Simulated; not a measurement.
## (CH₃)₂Te on several surfaces: where does it stick?

Plane-wave DFT, PBE+D3(BJ), scalar-relativistic PAW potentials, cutoff 420 eV, no spin-orbit coupling; no spin polarisation. One (CH₃)₂Te on the relaxed slab of each surface, relaxed from 2 to 3 starts; the lowest end is kept. E_ads counts from the clean slab and the free molecule, negative is bound, no zero-point or thermal terms.

```tsv
surface	area per molecule (Å²)	slab thickness (Å)
SnO₂ (P4_2/mnm)(110), top plane O	66	6.0
Al (Fm-3m)(111), top plane Al	62	4.6
InP (F-43m)(110), top plane InP	98	6.3
CaF₂ (Fm-3m)(111), top plane F	52	7.9
```

Order the surfaces by binding, and say what becomes of the molecule.

```tsv
surface	E_ads (eV)	ends as	lowest atom over the slab (Å)
SnO₂ (P4_2/mnm)(110), top plane O	-1.80	one piece	1.34
InP (F-43m)(110), top plane InP	-1.14	one piece	1.88
Al (Fm-3m)(111), top plane Al	-0.96	one piece	2.78
CaF₂ (Fm-3m)(111), top plane F	-0.61	one piece	2.18
```

What does that mean for selective growth or etching at 500 K?

Where it stays in one piece the residence time is τ = 10⁻¹³ s × exp(−E_ads/k_BT): SnO₂ (P4_2/mnm)(110), top plane O 10^5 s, InP (F-43m)(110), top plane InP 10^-2 s, Al (Fm-3m)(111), top plane Al 10^-3 s, CaF₂ (Fm-3m)(111), top plane F 10^-7 s. Times of over a second mean that it doesn't desorb within a process step: it stays, reacts or is displaced. The spread of 1.19 eV between the strongest and the weakest surface is 28 k_BT, which favours SnO₂ (P4_2/mnm)(110), top plane O. Selectivity in a process also hangs on barriers, coverage, defects and the groups that really cover the surface; few starts were tried, so lower ends can exist.

Spin-orbit coupling, left out, matters for the members with heavy elements. Slabs are thin, meshes coarse (errors of a tenth or two of an eV), and their faces ideal or simply closed, not reconstructed as in a reactor.

Cost: about 650 core-minutes for the runs cited, on Intel Xeon 6975P-C (Granite Rapids), Intel Xeon Platinum 8488C (Sapphire Rapids), Intel Xeon Processor @ 2.70GHz (shared hosts).